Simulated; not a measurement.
Level of theory: DFT PBE, scalar-relativistic, plane waves, PAW. Settings: cutoff 420 eV, Γ-centred meshes spaced at most about 0.3 Å⁻¹, and about 0.25 Å⁻¹ or finer for metals (2π included), Gaussian smearing. No spin polarisation.

Each guess is relaxed in cell and atoms at zero pressure, on a coarse mesh first where it starts far from rest and then on a converged one. The steps can't lower the symmetry of the start, but it can rise. Energies are static (0 K, no zero-point motion).

This guess for SnO2 isn't its lowest structure:

```
Sn O
1.0
     4.28400    0.00000    0.00000
     0.00000    4.28400    0.00000
     0.00000    0.00000    8.56800
Sn O
2 4
Direct
  0.00000 0.00000 0.00000
  0.00000 0.00000 0.50000
  0.50000 0.00000 0.00000
  0.00000 0.50000 0.50000
  0.00000 0.00000 0.25000
  0.00000 0.00000 0.75000
```

Task: What does it relax into?

Result: P4_2/mmc at 26.2 Å³/atom → P4_2/mmc at 20.4 Å³/atom. Conventional cell: a = 3.952 Å, c = 7.833 Å. Sn has 4 O at 1.96–1.98 Å; O on a site of symmetry mmm has 2 Sn at 1.98 Å; around O on a site of symmetry -4m2 lie 2 Sn at 1.96 Å.

```cif
data_structure
_symmetry_space_group_name_H-M 'P4_2/mmc'
_symmetry_Int_Tables_number 131
_cell_length_a 3.9519
_cell_length_b 3.9519
_cell_length_c 7.8334
_cell_angle_alpha 90.000
_cell_angle_beta 90.000
_cell_angle_gamma 90.000
_cell_volume 122.34
loop_
_atom_site_label
_atom_site_type_symbol
_atom_site_symmetry_multiplicity
_atom_site_Wyckoff_symbol
_atom_site_fract_x
_atom_site_fract_y
_atom_site_fract_z
_atom_site_occupancy
Sn1 Sn 2 a 0.00000 0.00000 0.00000 1
O1 O 2 d 0.50000 0.00000 0.00000 1
O2 O 2 e 0.00000 0.00000 0.25000 1
```

Task: Compare it with the lowest SnO2 structure at this level.

Result: It lies 0.90 eV/atom above the lowest of the 16 forms computed, a structure that the Crystallography Open Database (COD) lists, of the rutile type. Space group P4_2/mnm (No. 136), tetragonal, a = 4.827 Å, c = 3.238 Å. Sn has 6 O at 2.09 Å; around O lie 3 Sn at 2.09 Å. That form has 12.6 Å³/atom and a gap of 0.68 eV on its mesh; the guess's end has none. Counting O atoms around Sn (those within 1.25 times the shortest such distance or 1.15 times the sum of covalent radii, 1.27 where that leaves under three), the guess's end has Sn 4 and the lowest form has Sn 6.

Kohn–Sham gaps at this level usually fall short of measured ones. The zero gap of P4_2/mmc may come from the functional, which often closes small gaps. Some candidate types were left out of the draw beforehand, so a known form may be missing.

The guess contracts strongly but keeps its framework: the coordinates place Sn in a square plane of oxygen, with linear Sn–O–Sn bridges. All atoms sit on positions without free coordinates, so only the cell lengths could respond, and the unusual geometry is inherited rather than chosen by the bonding.

Its high energy fits the chemistry of Sn(IV). With a filled 4d shell and empty 5s and 5p shells, the ion has no ligand-field preference for a square plane, and in oxides it normally favours octahedral coordination. Rutile provides this, with three Sn around each O and much denser packing. The Sn–O bonds of the open network are shorter, 1.96–1.98 Å against 2.09 Å, as expected when fewer neighbours share the bonding, but this strengthening evidently doesn't make up for the missing contacts and the lost Madelung energy.

Bending the bridges or twisting the squares towards tetrahedra would probably lower the energy, so the end point may be a saddle point rather than a metastable polymorph.
